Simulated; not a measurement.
VAu4:

```xyz
5
Lattice="-3.2455 3.2455 2.0150 3.2455 -3.2455 2.0150 3.2455 3.2455 -2.0150" Properties=species:S:1:pos:R:3 pbc="T T T"
Au    3.9168    1.3290    0.0000
Au   -0.6713    1.9165    2.0150
Au    1.9165    0.6713    2.0150
Au    1.3290    2.5742    0.0000
V     0.0000    0.0000    0.0000
```

The cell is a database's computed one.

Base run:

* Program: an electronic-structure code
* Functional: PBE
* Potentials or basis: built-in PAW
* Cutoff: 420 eV (not typed: the program's choice for these potentials)
* k mesh: 6 × 6 × 6
* Occupations: fermi-dirac, width 0.05 eV
* Spin: collinear spin, ferromagnetic start
* Starting moments: [0.0, 0.0, 0.0, 0.0, 2.0] μB

Its results: band gap on the k mesh none (metal or under the smearing width); pressure 1.6 GPa; net moment 1.85 μB per cell; site moments Au -0.00; V +1.78 μB; largest force 0.078 eV/Å.

Question: The run is repeated on the same cell with these changes: hubbard terms from none to Au d U = 2 eV, V d U = 2 eV; hubbard projectors from none to ortho-atomic (the default). What comes out?

Answer: Band gap on the k mesh none (metal or under the smearing width); pressure 8.1 GPa; net moment 2.79 μB per cell; site moments Au +0.01, +0.00; V +2.52 μB; largest force 0.216 eV/Å.

Caveats: the magnetic or orbital state may not be the lowest (some runs); the U is typed as a test and isn't derived for this compound (some runs).

Run time: one of the runs behind this, the PBE single point (5 atoms in its input), needed 20 s of wall time on 2 threads of Arm Neoverse V1, with a peak memory of 0.55 GiB. Launch command: `dft run input.yaml --threads 2 --pin off --max-ram 5632MiB --backend cpu --events-out ev --progress --plain --runs-dir out`. The host was shared with other jobs. The program was a development build.
